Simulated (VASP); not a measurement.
Write the native input for VASP 6.6.1 that does the following.

* Task: relaxation of cell and atoms
* Functional: LDA
* Potentials or basis: VASP PAW LDA potentials, release 64 (Mg, Se)
* Cutoff: 600 eV
* k mesh: 8 × 8 × 8
* Occupations: gaussian, width 0.01 eV
* Spin: no spin polarisation
* Target pressure: 12 GPa
* Dipole correction: no
* Further INCAR settings: ALGO = Normal; EDIFF = 1e-06; IBRION = 2; EDIFFG = -0.001; NSW = 80; ISIF = 3
* Target pressure: 12 GPa

The structure of MgSe lies in POSCAR:

```
MgSe
1.0
    0.0000000000      2.9356600628      2.9356600628
    2.9356600628      0.0000000000      2.9356600628
    2.9356600628      2.9356600628      0.0000000000
Mg Se
1 1
Direct
    0.0000000000      0.0000000000      0.0000000000
    0.2500000000      0.2500000000      0.2500000000
```

The cell comes from a database or a generator and needn't be the stable form of this composition.

One way to write it, as run:

INCAR

```
SYSTEM = MgSe
PREC     = Accurate       ! precision mode
ENCUT    = 600            ! plane-wave cutoff, eV
EDIFF    = 1E-6           ! SCF threshold, eV
ISMEAR   = 0              ! smearing method
SIGMA    = 0.01           ! smearing width, eV
LREAL    = .False.        ! projectors in reciprocal space
LASPH    = .True.         ! aspherical terms in the spheres
NELM     = 100            ! most SCF steps
ALGO     = Normal         ! electronic algorithm
ISIF     = 3              ! what is computed and relaxed
LWAVE    = .False.        ! write WAVECAR
LCHARG   = .False.        ! write CHGCAR
GGA      = CA             ! functional
IBRION   = 2              ! ionic algorithm
NSW      = 80             ! ionic steps
EDIFFG   = -0.001         ! ionic threshold
PSTRESS  = 120.0
```

KPOINTS

```
Automatic mesh
0
Gamma
  8 8 8
  0 0 0
```

Potentials or basis: VASP PAW LDA potentials, release 64 (Mg, Se).

Launch:

```sh
$ cat potpaw_LDA.64/Mg/POTCAR potpaw_LDA.64/Se/POTCAR > POTCAR
$ mpirun -np 1 vasp_std > vasp.out
```

It gave:

The relaxed volume is 21.39 Å³/atom, the relaxed cell is a = 3.926 Å, b = 3.926 Å, c = 3.926 Å, α = 60.00°, β = 60.00°, γ = 60.00° and the space group after relaxing (to 0.05 Å) is F-43m (No. 216). The energy change on relaxing (the enthalpy is what falls) is +124.9 meV/atom. The ionic steps are 6 and the pressure after relaxing is 12.0 GPa. The band gap on the k mesh is 3.00 eV, indirect (least direct gap 3.37 eV).

Caveat: the cell is relaxed towards a set pressure, so the enthalpy falls and the energy may rise; the volume moved by over 15 % at a fixed basis, so the end points are rough.

It took 29 s on 1 thread of Intel(R) Xeon(R) Platinum 8559C (Emerald Rapids) (shared host), peak memory 0.18 GiB.
